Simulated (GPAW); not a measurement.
Runs of GPAW 26.7.0 on Se. It takes space group P3_121 (No. 152, trigonal). Conventional cell: a = 4.366 Å, b = 4.366 Å, c = 4.954 Å, α = 90.00°, β = 90.00°, γ = 120.00°. Se (site symmetry 2) has 2 Se at 2.37 Å as nearest neighbours. 

```tsv
cell	target pressure	gap on the mesh (eV)	pressure (GPa)	largest force (eV/Å)
relaxed to 10 GPa	10 GPa	0.68	10.0	-
relaxed to 30 GPa	30 GPa	none	29.9	0.02
relaxed	-	0.88	-0.1	0.01
relaxed to 20 GPa	20 GPa	none	19.9	-
relaxed to 2 GPa	2 GPa	(a)	2.1	0.02
relaxed to 5 GPa	5 GPa	0.77	5.0	-
```

Alike in all rows: task relaxation of cell and atoms; level PBEsol; potentials or basis PAW data sets generated in the run's folder for this functional, pw; no spin polarisation; k mesh 6 × 6 × 5; cutoff (eV) 600; smearing fermi-dirac 0.05 eV.

Task: Fill in the values left out.

Result: (a) 0.81.

Caveats: the real-space grid changes only in steps as the cell moves; an odd mesh through Γ misses points on the zone boundary, where band edges often lie (some runs).

A k mesh can miss the band edges, and the runs leave out spin-orbit coupling on Se.

A gap of «none» marks a metal or a gap under the smearing width.

Runs at the PBE level aren't shown here.

Run times: 6 timed runs behind this (PBEsol cell relaxation; inputs of 3 atoms) took 5.8 to 11 min of wall time each (median 9.1 min), on one thread of Arm Neoverse V1. The hosts were shared with other jobs, which can slow a run.
